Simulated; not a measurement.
# Cu, Cu31 defect cell: relaxing cell and atoms, single point and relaxing the atoms, part 1 of 2

The task, for Cu, Cu31 defect cell: 3 runs in a chain (relaxing cell and atoms, single point and relaxing the atoms).

Computed with an electronic-structure code (DFT PBE, scalar-relativistic, plane waves, PAW, unless a step's input says otherwise).

**Experimental background.**

From “Multiple origins of extra electron diffractions in fcc metals”, 2023, arxiv:2311.10326, for a bulk crystal of Cu at 300 K: lattice constant a 3.615 Å.

The runs below are set against these values where they give the same quantity.

## 1. The structure to begin with

It takes space group Fm-3m (No. 225, cubic). The conventional cell has a = 3.610 Å, b = 3.610 Å, c = 3.610 Å, α = 90.00°, β = 90.00°, γ = 90.00°. Around Cu (site symmetry m-3m) lie 12 Cu at 2.55 Å.

Coordinates:

```
CELL_PARAMETERS angstrom
0.00000 1.80500 1.80500
1.80500 0.00000 1.80500
1.80500 1.80500 0.00000
ATOMIC_POSITIONS crystal
Cu 0.00000 0.00000 0.00000
```

## 2. Relaxing cell and atoms: Cu, no spin

input.yaml reads:

```yaml
crystal:
  lattice:
    - [0.0, 1.805, 1.805]
    - [1.805, 0.0, 1.805]
    - [1.805, 1.805, 0.0]
  atoms:
    - { symbol: Cu, position: [0.0, 0.0, 0.0] }
scf:
  occupations: { method: gaussian, width: 0.1 }
output:
  forces: true
  stress: true
  eigenvalues: true
  write_density: true
  write_potential: true
  elf: true
  volumetric_format: npy
kpoints:
  mp_grid: { grid: [38, 38, 38] }
hamiltonian:
  xc: pbe
  pseudopotentials: { kind: paw, paw: { folder: soft_1 } }
relax:
  f_tol: 0.003
  max_steps: 60
  cell: { stress_tol: 0.02 }
```

On the command line:

```bash
> dft run input.yaml --threads 8 --pin off --max-ram 16384MiB --backend cpu --events-out ev --progress --plain --runs-dir out
```

Output:

```text
Warning: RAYON_NUM_THREADS=8 ignored (pool sized by the plan → 8); use --threads N
Engine: dft, x86_64-unknown-linux-gnu
Pseudopotentials: kind: paw
Pseudopotential: Cu, paw, valence charge 19, recommended cutoff 420 eV (normal), <dir>
Functional definition: PBE
  parameter kappa = 0.804
  parameter beta = 0.06672455060314922
  exchange = pbe_x(kappa = kappa, mu = beta*pi^2/3)
  correlation = pbe_c(beta = beta)
Crystal: 1 atoms, lattice volume = 11.761 Å³
Basis set: ecut = 420 eV, 259 PW (Γ), exchange–correlation on 36×36×36 points (8 copies of the dense FFT grid, shifted against one another)
Bands: 14, of which v1, the nominal top of the filled ones, is band 10 counted from 1 (9 counted from 0)
Symmetry: 48 space group operations
Space group: Fm-3m (ITA 225), of the structure as read, at distance tolerance 2.3e-5 Å
k-points: 1440 of 54872
Non-local potential: Cu, projectors of the file, l = 0: 3, l = 1: 2, l = 2: 3, l = 3: 1
PAW form: soft (Blöchl's): semilocal exchange-correlation on the pseudo side does not see the compensation charge
PAW one-centre angular grid: Cu, 590 points (default); XC on 64 Gauss nodes
Initial density: superposition of atomic densities (chi_scale 0.1, normalization cell)
Initial wavefunctions: pseudopotential atomic-orbital guess
Functional: x = pbe(κ = 0.804, μ = 0.2195149727645171), c = pbe(β = 0.06672455060314922)
SCF iter   1: F=—  HF=-6626.099040 eV  |F-HF|=—  |Δ(HF+E_count)|=         —  Δρ=2.68e-1  dr2=5.07e0  ethr=3.10e-3  ⟨swp⟩=4.9  Hψ=97223  notcnv=0
preconditioner: auto → none  [metal: Δε(μ)=0.004 eV  Ē_g=15.910 eV  σ=0.100 eV  W_gap=0.02  n_scr=0 (ndim 8)  ℏωp=35.9 eV  f_vac=0.000  D(μ)=0.46/eV (n_scr^D=0)]
SCF iter   2: F=—  HF=-6625.196684 eV  |F-HF|=—  |Δ(HF+E_count)|=   9.02e-1  Δρ=3.23e-2  dr2=9.54e-2  ethr=3.10e-3  ⟨swp⟩=2.8  Hψ=49713  notcnv=0  defer=532
SCF iter   3: F=—  HF=-6625.185677 eV  |F-HF|=—  |Δ(HF+E_count)|=   1.10e-2  Δρ=1.86e-2  dr2=2.81e-2  ethr=5.02e-4  ⟨swp⟩=1.1  Hψ=27313  notcnv=0  defer=532
SCF iter   4: F=—  HF=-6625.183052 eV  |F-HF|=—  |Δ(HF+E_count)|=   2.62e-3  Δρ=1.10e-3  dr2=6.27e-5  ethr=1.48e-4  ⟨swp⟩=1.0  Hψ=19590  notcnv=0  defer=532
SCF iter   5: F=—  HF=-6625.183109 eV  |F-HF|=—  |Δ(HF+E_count)|=   5.61e-5  Δρ=1.01e-4  dr2=2.82e-7  ethr=3.30e-7  ⟨swp⟩=2.0  Hψ=26883  notcnv=0  defer=532
SCF iter   6: F=—  HF=-6625.183108 eV  |F-HF|=—  |Δ(HF+E_count)|=   3.73e-7  Δρ=3.86e-5  dr2=1.14e-7  ethr=5.26e-10  ⟨swp⟩=9.4  Hψ=143075  notcnv=0
SCF iter   7: F=-6625.183108 eV  HF=-6625.183108 eV  |F-HF|=5.37e-11  |Δ(HF+E_count)|=   4.50e-9  Δρ=1.05e-6  dr2=7.98e-11  ethr=5.26e-10  ⟨swp⟩=6.0  Hψ=88416  notcnv=0
SCF 1 converged in 7 iterations: F = -6625.183108 eV  dr2 = 7.98e-11
relax step   1: F+E_penalty+E_count = -6625.18310822 eV  Δ(F+E_penalty+E_count) = +0.000e0 eV  max|allowed force component| = 0.000e0 eV/Å  Δτ_max = 0.0000 Å  P = +2.246 GPa  Ω = 11.761 Å³  (7 SCF iters, dr2 threshold 1.00e-7 eV, accepted)
Crystal: 1 atoms, lattice volume = 11.851 Å³
Initial density: handed on by an earlier stage of this run
Initial wavefunctions: those handed on with the density
iter 1 solved again at ethr=3.16e-6 eV; its pass at ethr=3.10e-3 eV (dr2=6.00e-4 eV) is discarded
SCF iter   1: F=—  HF=-6625.184102 eV  |F-HF|=—  |Δ(HF+E_count)|=         —  Δρ=2.83e-3  dr2=5.98e-4  ethr=3.16e-6  ⟨swp⟩=1.0  Hψ=110657  notcnv=0
preconditioner: auto → none  [metal: Δε(μ)=0.009 eV  Ē_g=17.024 eV  σ=0.100 eV  W_gap=0.05  n_scr=0 (ndim 8)  ℏωp=35.8 eV  f_vac=0.000  D(μ)=0.31/eV (n_scr^D=0)]
SCF iter   2: F=—  HF=-6625.183984 eV  |F-HF|=—  |Δ(HF+E_count)|=   1.18e-4  Δρ=3.04e-4  dr2=2.90e-6  ethr=3.15e-6  ⟨swp⟩=2.3  Hψ=27839  notcnv=0
SCF iter   3: F=—  HF=-6625.183976 eV  |F-HF|=—  |Δ(HF+E_count)|=   7.31e-6  Δρ=1.40e-4  dr2=1.93e-6  ethr=1.53e-8  ⟨swp⟩=2.0  Hψ=33905  notcnv=0
SCF iter   4: F=—  HF=-6625.183976 eV  |F-HF|=—  |Δ(HF+E_count)|=   9.42e-8  Δρ=6.38e-5  dr2=4.05e-7  ethr=1.02e-8  ⟨swp⟩=2.0  Hψ=28094  notcnv=0
iter 5 did not close the SCF: its close was put off for the readings that it lacked (scf_convergence_deferred on its scf_iter line)
SCF iter   5: F=-6625.183976 eV  HF=-6625.183976 eV  |F-HF|=1.48e-8  |Δ(HF+E_count)|=   4.51e-8  Δρ=1.61e-5  dr2=2.57e-8  ethr=2.13e-9  ⟨swp⟩=2.4  Hψ=28443  notcnv=0
SCF iter   6: F=-6625.183976 eV  HF=-6625.183976 eV  |F-HF|=2.39e-10  |Δ(HF+E_count)|=   2.63e-9  Δρ=2.03e-6  dr2=4.14e-10  ethr=1.35e-10  ⟨swp⟩=4.5  Hψ=95012  notcnv=0
SCF 2 converged in 6 iterations: F = -6625.183976 eV  dr2 = 4.14e-10
relax step   2: F+E_penalty+E_count = -6625.18397618 eV  Δ(F+E_penalty+E_count) = -8.680e-4 eV  max|allowed force component| = 0.000e0 eV/Å  Δτ_max = 0.0000 Å  P = +1.119 GPa  Ω = 11.851 Å³  energy of the carried Pulay correction = -6.854e-5 eV  (6 SCF iters, dr2 threshold 1.00e-7 eV, accepted)
Crystal: 1 atoms, lattice volume = 11.941 Å³
iter 1 solved again at ethr=3.15e-6 eV; its pass at ethr=3.10e-3 eV (dr2=5.98e-4 eV) is discarded
SCF iter   1: F=—  HF=-6625.184357 eV  |F-HF|=—  |Δ(HF+E_count)|=         —  Δρ=2.84e-3  dr2=6.07e-4  ethr=3.15e-6  ⟨swp⟩=1.0  Hψ=110576  notcnv=0
preconditioner: auto → none  [metal: Δε(μ)=0.008 eV  Ē_g=16.935 eV  σ=0.100 eV  W_gap=0.04  n_scr=0 (ndim 8)  ℏωp=35.6 eV  f_vac=0.000  D(μ)=0.31/eV (n_scr^D=0)]
SCF iter   2: F=—  HF=-6625.184238 eV  |F-HF|=—  |Δ(HF+E_count)|=   1.19e-4  Δρ=3.01e-4  dr2=2.91e-6  ethr=3.15e-6  ⟨swp⟩=2.3  Hψ=27868  notcnv=0
SCF iter   3: F=—  HF=-6625.184229 eV  |F-HF|=—  |Δ(HF+E_count)|=   8.26e-6  Δρ=1.39e-4  dr2=1.96e-6  ethr=1.53e-8  ⟨swp⟩=2.0  Hψ=33907  notcnv=0
SCF iter   4: F=—  HF=-6625.184229 eV  |F-HF|=—  |Δ(HF+E_count)|=   1.16e-7  Δρ=6.36e-5  dr2=4.09e-7  ethr=1.03e-8  ⟨swp⟩=2.0  Hψ=27960  notcnv=0
iter 5 did not close the SCF: its close was put off for the readings that it lacked (scf_convergence_deferred on its scf_iter line)
SCF iter   5: F=-6625.184229 eV  HF=-6625.184229 eV  |F-HF|=1.49e-8  |Δ(HF+E_count)|=   3.74e-8  Δρ=1.59e-5  dr2=2.57e-8  ethr=2.15e-9  ⟨swp⟩=2.4  Hψ=28359  notcnv=0
SCF iter   6: F=-6625.184229 eV  HF=-6625.184229 eV  |F-HF|=2.35e-10  |Δ(HF+E_count)|=   2.13e-9  Δρ=2.01e-6  dr2=4.11e-10  ethr=1.35e-10  ⟨swp⟩=4.6  Hψ=94357  notcnv=0
SCF 3 converged in 6 iterations: F = -6625.184229 eV  dr2 = 4.11e-10
relax step   3: F+E_penalty+E_count = -6625.18422924 eV  Δ(F+E_penalty+E_count) = -2.531e-4 eV  max|allowed force component| = 0.000e0 eV/Å  Δτ_max = 0.0000 Å  P = +0.034 GPa  Ω = 11.941 Å³  energy of the carried Pulay correction = -1.371e-4 eV  (6 SCF iters, dr2 threshold 1.00e-7 eV, accepted)
Crystal: 1 atoms, lattice volume = 11.944 Å³
iter 1 solved again at ethr=3.24e-9 eV; its pass at ethr=3.10e-3 eV (dr2=6.15e-7 eV) is discarded
SCF iter   1: F=—  HF=-6625.184229 eV  |F-HF|=—  |Δ(HF+E_count)|=         —  Δρ=9.02e-5  dr2=6.23e-7  ethr=3.24e-9  ⟨swp⟩=1.0  Hψ=110599  notcnv=0
preconditioner: auto → none  [metal: Δε(μ)=0.009 eV  Ē_g=16.916 eV  σ=0.100 eV  W_gap=0.05  n_scr=0 (ndim 8)  ℏωp=35.6 eV  f_vac=0.000  D(μ)=0.31/eV (n_scr^D=0)]
SCF iter   2: F=—  HF=-6625.184227 eV  |F-HF|=—  |Δ(HF+E_count)|=   1.69e-6  Δρ=1.01e-5  dr2=3.35e-9  ethr=3.24e-9  ⟨swp⟩=2.3  Hψ=27796  notcnv=0
iter 3 did not close the SCF: its close was put off for the readings that it lacked (scf_convergence_deferred on its scf_iter line)
SCF iter   3: F=-6625.184227 eV  HF=-6625.184227 eV  |F-HF|=9.15e-10  |Δ(HF+E_count)|=   3.44e-9  Δρ=4.58e-6  dr2=2.04e-9  ethr=1.76e-11  ⟨swp⟩=2.0  Hψ=33905  notcnv=0
iter 4 did not close the SCF: its close was put off for the readings that it lacked (scf_convergence_deferred on its scf_iter line)
SCF iter   4: F=-6625.184227 eV  HF=-6625.184227 eV  |F-HF|=2.44e-10  |Δ(HF+E_count)|=  3.64e-12  Δρ=2.10e-6  dr2=4.35e-10  ethr=1.07e-11  ⟨swp⟩=2.0  Hψ=28104  notcnv=0
iter 5 did not close the SCF: its close was put off for the readings that it lacked (scf_convergence_deferred on its scf_iter line)
SCF iter   5: F=-6625.184227 eV  HF=-6625.184227 eV  |F-HF|=1.64e-11  |Δ(HF+E_count)|=  7.46e-11  Δρ=5.22e-7  dr2=2.70e-11  ethr=2.29e-12  ⟨swp⟩=2.5  Hψ=28528  notcnv=0
SCF iter   6: F=-6625.184227 eV  HF=-6625.184227 eV  |F-HF|=0.00e0  |Δ(HF+E_count)|=  5.46e-12  Δρ=6.61e-8  dr2=4.33e-13  ethr=1.00e-12  ⟨swp⟩=3.0  Hψ=73592  notcnv=0
SCF 4 converged in 6 iterations: F = -6625.184227 eV  dr2 = 4.33e-13
relax step   4: F+E_penalty+E_count = -6625.18422740 eV  Δ(F+E_penalty+E_count) = +1.842e-6 eV  max|allowed force component| = 0.000e0 eV/Å  Δτ_max = 0.0000 Å  P = +0.000 GPa  Ω = 11.944 Å³  energy of the carried Pulay correction = -1.392e-4 eV  (6 SCF iters, accepted)
Initial wavefunctions: pseudopotential atomic-orbital guess (no wavefunctions were taken with the density)
iter 1 solved again at ethr=2.83e-8 eV; its pass at ethr=3.10e-3 eV (dr2=5.38e-6 eV) is discarded
SCF iter   1: F=—  HF=-6625.183588 eV  |F-HF|=—  |Δ(HF+E_count)|=         —  Δρ=1.46e-3  dr2=5.39e-6  ethr=2.83e-8  ⟨swp⟩=2.8  Hψ=149006  notcnv=0
preconditioner: auto → none  [metal: Δε(μ)=0.009 eV  Ē_g=16.915 eV  σ=0.100 eV  W_gap=0.05  n_scr=0 (ndim 8)  ℏωp=35.6 eV  f_vac=0.000  D(μ)=0.31/eV (n_scr^D=0)]
SCF iter   2: F=—  HF=-6625.184168 eV  |F-HF|=—  |Δ(HF+E_count)|=   5.80e-4  Δρ=7.32e-4  dr2=1.33e-6  ethr=2.83e-8  ⟨swp⟩=1.2  Hψ=20447  notcnv=0
SCF iter   3: F=—  HF=-6625.184356 eV  |F-HF|=—  |Δ(HF+E_count)|=   1.88e-4  Δρ=2.20e-5  dr2=5.58e-9  ethr=7.02e-9  ⟨swp⟩=1.2  Hψ=20484  notcnv=0
SCF iter   4: F=—  HF=-6625.184356 eV  |F-HF|=—  |Δ(HF+E_count)|=   1.44e-7  Δρ=2.45e-6  dr2=3.30e-10  ethr=2.94e-11  ⟨swp⟩=2.0  Hψ=27788  notcnv=0
SCF iter   5: F=—  HF=-6625.184356 eV  |F-HF|=—  |Δ(HF+E_count)|=  3.27e-10  Δρ=1.13e-6  dr2=5.38e-11  ethr=1.74e-12  ⟨swp⟩=2.3  Hψ=30027  notcnv=0
SCF iter   6: F=-6625.184356 eV  HF=-6625.184356 eV  |F-HF|=0.00e0  |Δ(HF+E_count)|=  1.89e-10  Δρ=1.40e-7  dr2=9.49e-13  ethr=1.00e-12  ⟨swp⟩=3.0  Hψ=69136  notcnv=0
SCF 5 converged in 6 iterations: F = -6625.184356 eV  dr2 = 9.49e-13
relax step   5: F+E_penalty+E_count = -6625.18435623 eV  Δ(F+E_penalty+E_count) = -1.288e-4 eV  max|allowed force component| = 0.000e0 eV/Å  Δτ_max = 0.0000 Å  P = -0.012 GPa  Ω = 11.944 Å³  stress off target by 1.22e-2 GPa  SCF on the basis re-selected at this cell (its energy is not comparable with the rows above)  (6 SCF iters)
basis re-selected at this cell: Δ(F+E_penalty+E_count) = -1.288e-4 eV, ΔP = -0.013 GPa vs the last step (what re-selecting the basis moved, of the pressure what is left beyond the Pulay correction that the steps carried, after the strain that the cell walked since its last selection, with what the two solves' SCF thresholds leave and, on support functions, any second-order correction that the steps lacked; it is no measure of the basis error at this ecutwfc). This SCF's stress stands 1.22e-2 GPa from its target on what of the cell is left free (relax.cell.stress_tol is 2.00e-2 GPa) and its largest allowed force component is 0.00e0 eV/Å (relax.f_tol is 3.00e-3 eV/Å): within both
SCF converged after 6 iterations
Free energy (F): -6625.184356 eV
Harris-Foulkes:  -6625.184356 eV  (|F-HF|=0.00e0)
Internal energy: -6625.182797 eV  (E = F + TS)
E sigma→0 (E₀):  -6625.183577 eV
Entropy (-TS):   -0.001559 eV (-1.559 meV/atom)
Fermi energy:    16.142509 eV
--- Per-component energies (eV) ---
  E_band       = -371.180631
  E_kinetic    = 261.538166
  E_local      = -4524.849361  (includes V_loc(G=0)·N_el)
  E_nonlocal   = 889.846378
  E_hartree    = 1916.242784
  E_xc         = -68.919090
  E_vxc        = -88.987949  (∫ρ·V_xc dr)
  E_paw        = -1814.903336  (= ΣΔE_a)
  E_vpaw       = -741.214205  (= ΣTr[D̂ρ^β])
  E_aug_tail   = 0.000855  (compensation charges beyond the density's cutoff)
  E_ewald      = -3284.139192
  E_smearing   = -0.001559  (= −TS)
  E_closure    = 0.000000  (closes the sum)
  Σ components = -6625.184356   (vs F -6625.184356, Δ=0.00e0)
--- Forces (eV/Å), atoms counted from 1 ---
  atom   1  Cu    -0.00000000     0.00000000    -0.00000000
  max |Σ_I F_I| component: 5.55e-32 eV/Å
--- Stress (GPa, compression-positive) ---
       -0.012231       0.000000       0.000000
        0.000000      -0.012231       0.000000
        0.000000       0.000000      -0.012231
  P = ⅓ Tr σ = -0.0122 GPa (-0.122 kbar)
--- Band table (eV; the first three rows and the last of 1440) ---
  k-point 0: bands = ["-96.4336", "-53.7483", "-53.7483", "-53.7483", "6.7974", "13.1458", "13.1458", "13.1458", "13.9646", "13.9646", "38.6389", "41.1003", "41.1003", "41.1003"]
  k-point 1: bands = ["-96.4335", "-53.7490", "-53.7484", "-53.7484", "6.8225", "13.1403", "13.1507", "13.1507", "13.9626", "13.9626", "38.5255", "40.5888", "41.0039", "41.0039"]
  k-point 2: bands = ["-96.4333", "-53.7511", "-53.7487", "-53.7487", "6.8974", "13.1244", "13.1650", "13.1650", "13.9570", "13.9570", "38.0418", "39.8446", "40.7627", "40.7627"]
  k-point 1439: bands = ["-96.4158", "-53.8192", "-53.8144", "-53.7882", "12.0281", "12.5444", "12.7341", "13.9284", "14.6737", "21.8885", "22.6228", "24.2985", "24.8378", "43.3717"]
--- Relaxed structure (4 steps of the walk, 4 accepted, 1 SCFs on fresh bases) ---
  F+E_penalty+E_count = -6625.18435623 eV   max|allowed force component| = 0.000e0 eV/Å   (the final SCF, on the basis selected at the relaxed cell)
  cell:  # Å, volume = 11.9438 Å³
    - [-3.3081369005128364e-34, 1.8142775647624414, 1.8142775647624414]
    - [1.8142775647624414, -1.506715993364698e-34, 1.8142775647624414]
    - [1.8142775647624414, 1.8142775647624414, -1.5148033506974997e-34]
  atoms:
    - { symbol: Cu, position: [0.0, 0.0, 0.0] }
```

Run time: 7.3 s. Hardware: 8 threads of Intel Xeon 6975P-C (Granite Rapids), shared host; peak memory 0.64 GiB.

Relaxation path:

| step | energy from step 1 (eV/cell) | largest force component (eV/Å) | pressure (GPa) | volume (Å³) |
| --- | --- | --- | --- | --- |
| 1 | 0.0000 | 0.0000 | 2.25 | 11.76 |
| 2 | -0.0009 | 0.0000 | 1.12 | 11.85 |
| 3 | -0.0011 | 0.0000 | 0.03 | 11.94 |
| 4 | -0.0011 | 0.0000 | 0.00 | 11.94 |
| 5 | -0.0012 | 0.0000 | -0.01 | 11.94 |

Step 1 is the start. Step 5 repeats the geometry before it on a plane-wave basis chosen anew for that cell, so its energy need not be comparable with the rows above.

Lengths and angles in the start's conventional setting:

|  | before | after | change |
| --- | --- | --- | --- |
| a (Å) | 3.610 | 3.629 | +0.5 % |
| b (Å) | 3.610 | 3.629 | +0.5 % |
| c (Å) | 3.610 | 3.629 | +0.5 % |
| volume (Å³/atom) | 11.76 | 11.94 | +1.5 % |
| shortest distance (Å) | 2.553 | 2.566 | +0.5 % |
| space group (0.01 Å) | Fm-3m | Fm-3m | same |

The run keeps the 48 symmetry operations of the start, so it could not have lowered the symmetry.

Axes a, b and c in the maps are those of this run's conventional cell (a, b, c = 3.629, 3.629, 3.629 Å).

Density in a lattice plane of the grid's cell (edges 3.63 and 3.63 Å, at 0.000 of the third edge), which holds Cu.

Values in e/Å³, 12 rows by 12 columns:
```
33.31 15.29  2.20  0.49  0.21  0.17  0.16  0.17  0.21  0.49  2.19 15.40
 3.53  2.20  0.70  0.32  0.22  0.21  0.22  0.21  0.22  0.33  0.67  2.19
 0.64  0.49  0.32  0.28  0.32  0.49  0.64  0.49  0.33  0.27  0.33  0.49
 0.22  0.21  0.22  0.32  0.70  2.20  3.53  2.19  0.67  0.33  0.22  0.21
 0.16  0.17  0.21  0.49  2.20 15.29 33.31 15.40  2.19  0.49  0.21  0.17
 0.14  0.16  0.22  0.64  3.53 33.31 79.56 33.31  3.53  0.64  0.22  0.16
 0.16  0.17  0.21  0.49  2.19 15.40 33.31 15.29  2.20  0.49  0.21  0.17
 0.22  0.21  0.22  0.33  0.67  2.19  3.53  2.20  0.70  0.32  0.22  0.21
 0.64  0.49  0.33  0.27  0.33  0.49  0.64  0.49  0.32  0.28  0.32  0.49
 3.53  2.19  0.67  0.33  0.22  0.21  0.22  0.21  0.22  0.32  0.70  2.20
33.31 15.40  2.19  0.49  0.21  0.17  0.16  0.17  0.21  0.49  2.20 15.29
79.56 33.31  3.53  0.64  0.22  0.16  0.14  0.16  0.22  0.64  3.53 33.31
```
Columns run along the first of these edges and rows up along the second, over one cell in 12 and 12 even steps from the bottom left corner. Atoms in the plane (fractional): Cu at (0.00, 0.00), Cu at (0.50, 0.50).

ELF in the same plane.

Ten even steps from ' ' (0.15) to '@' (0.89):
```
##++--            ..............            --++
::::..            ..............            ..::
                ....          ....              
                                                
                                                
                                                
      ....                              ....    
........            ..::::::..            ......
........            --++##++--            ......
......            ..==##@@##==..            ....
........            --++##++--            ......
........            ..::::::..            ......
      ....                              ....    
                                                
                                                
                                                
                ....          ....              
::::..            ..............            ..::
##++--            ..............            --++
@@##==..            ..........            ..==##
```
Columns run along the first of these edges and rows up along the second, over one cell in 24 and 20 even steps from the bottom left corner. Atoms in the plane (fractional): Cu at (0.00, 0.00), Cu at (0.50, 0.50).

Both are smooth fields of the valence electrons: close to the nuclei they are not physical.

(Continued in part 2 of 2.)
